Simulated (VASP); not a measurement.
The system is AlIr.

```xyz
2
Lattice="2.9946 0.0000 0.0000 0.0000 2.9946 0.0000 0.0000 0.0000 2.9946" Properties=species:S:1:pos:R:3 pbc="T T T"
Ir    1.4973    1.4973    1.4973
Al    0.0000    0.0000    0.0000
```

The cell comes from a database or a generator and needn't be the stable form of this composition.

| Quantity | Value |
| --- | --- |
| Program | VASP 6.6.1 |
| Task | single point |
| Functional | PBE |
| Potentials or basis | VASP PAW PBE potentials, release 64 (Ir, Al) |
| Cutoff | 520 eV |
| k mesh | 9 × 9 × 9 |
| Occupations | fermi-dirac, width 0.05 eV |
| Spin | no spin polarisation |

On this cell: pressure 5.1 GPa; largest force zero by symmetry; band gap on the k mesh none (metal or under the smearing width).

The same run follows on a disturbed copy (atoms moved at random, drawn with an rms of 0.05 Å):

```
Ir Al
1.0
     2.99455    0.00000    0.00000
     0.00000    2.99455    0.00000
     0.00000    0.00000    2.99455
Ir Al
1 1
Cartesian
  1.5367 1.5079 1.4555
  0.0409 -0.0012 0.0014
```

Task: What changes?

Result: The energy (extrapolated to zero smearing) moves by +3.8 meV/atom; pressure 5.3 GPa; largest force 0.337 eV/Å; band gap on the k mesh none (metal or under the smearing width).

Forces in eV/Å, atoms in the order of the input:
```
Ir   0.012 -0.089  0.325
Al  -0.012  0.089 -0.325
```

Stress tensor (GPa, compression positive):
```
 5.29  0.00  0.01
 0.00  5.28 -0.10
 0.01 -0.10  5.19
```

Of two timed runs behind this (PBE single point; inputs of 2 atoms), the shorter needed 14 s of wall time and the longer 1.9 min, on one MPI rank of AMD EPYC 7R43 (Zen 3). Launch command: `mpirun -np 1 vasp_std > vasp.out`. The hosts were shared with other jobs, which can slow a run.
